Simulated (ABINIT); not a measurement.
CaF2 (Fluorite) in ABINIT: the effect of functional

The system is CaF2 (Fluorite).

```xyz
3
Lattice="0.0000 2.7310 2.7310 2.7310 0.0000 2.7310 2.7310 2.7310 0.0000" Properties=species:S:1:pos:R:3 pbc="T T T"
Ca    0.0000    0.0000    0.0000
F     4.0965    4.0965    4.0965
F     1.3655    1.3655    1.3655
```

Alike in all runs:

* Program: ABINIT 10.8.3 (patched build)
* Task: band structure
* Cutoff: 626 eV
* k mesh: 8 × 8 × 8
* Occupations: fermi-dirac, width 0.05 eV
* Spin: no spin polarisation

| functional | potentials or basis | gap on the mesh (eV) | pressure (GPa) |
| --- | --- | --- | --- |
| PBE | JTH PAW PBE v2.0 | 7.29 | 2.0 |
| LDA | JTH PAW LDA v2.0 | ? | ? |
| PBEsol | JTH PAW PBE v2.0 | 7.10 | -2.1 |

Q: What does the run with functional LDA give?

A: gap on the mesh 6.91 eV; pressure -6.7 GPa.

Caveats: the PAW data sets were made with another functional, which shifts forces and pressure a little (some runs).

Wall times with 3 atoms in the input: LDA band structure, 61 s; PBE band structure, 63 s; PBEsol band structure, 67 s. They ran on one thread of Arm Neoverse V2. Launch command: `abinit run.abi > log 2>&1`. This isn't a like-for-like benchmark. The hosts were shared with other jobs, which can slow a run.
